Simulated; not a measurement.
CdTe (P6_3mc), random displacements

Method: DFT PBE, scalar-relativistic, plane waves, PAW. Settings: plane waves to 420 eV, k-mesh 6×6×4 (Γ-centred), Gaussian smearing 0.05 eV. Spin–orbit coupling is left out, which matters for the heavy elements here. No spin polarisation. Energies are free energies at this smearing, counted from the undisturbed cell; pressure is positive in compression.

Reference structure (relaxed at this level; this form isn't the usual structure):

```xyz
4
Lattice="4.6767 0.0000 0.0000 -2.3384 4.0502 0.0000 0.0000 0.0000 7.6655" Properties=species:S:1:pos:R:3 pbc="T T T"
Cd    0.0000    2.7001    0.0017
Cd    2.3384    1.3501    3.8344
Te    0.0000    2.7001    2.8729
Te    2.3384    1.3501    6.7056
```

After a displacement of all atoms with no net shift and a strain of the cell, the run gives ΔE = 98.0 meV/atom; stress (xx, yy, zz, yz, xz, xy; compression positive) (-2.70, 1.10, 1.71, 1.34, 0.14, 0.22) GPa; gap on the mesh 0.30 eV.

```tsv
atom	Fx (eV/Å)	Fy	Fz
Cd1	-0.340	0.233	-0.794
Cd2	0.189	1.054	0.308
Te3	-0.198	-1.125	0.167
Te4	0.349	-0.161	0.320
```

(1) Which displacements (Å, in the unstrained cell) and strain were applied?

Results:

(1)
```tsv
atom	ux	uy	uz
Cd1	0.17	-0.10	0.10
Cd2	-0.17	-0.05	-0.06
Te3	0.09	0.14	0.01
Te4	-0.09	0.01	-0.04
```
Strain (Voigt, engineering shear): (0.0526, -0.0064, -0.0181, -0.0355, -0.0510, -0.0857).

Cost: 1 run of about 0.48 core-minutes, on Intel Xeon Platinum 8259CL (Skylake/Cascade Lake) (shared hosts).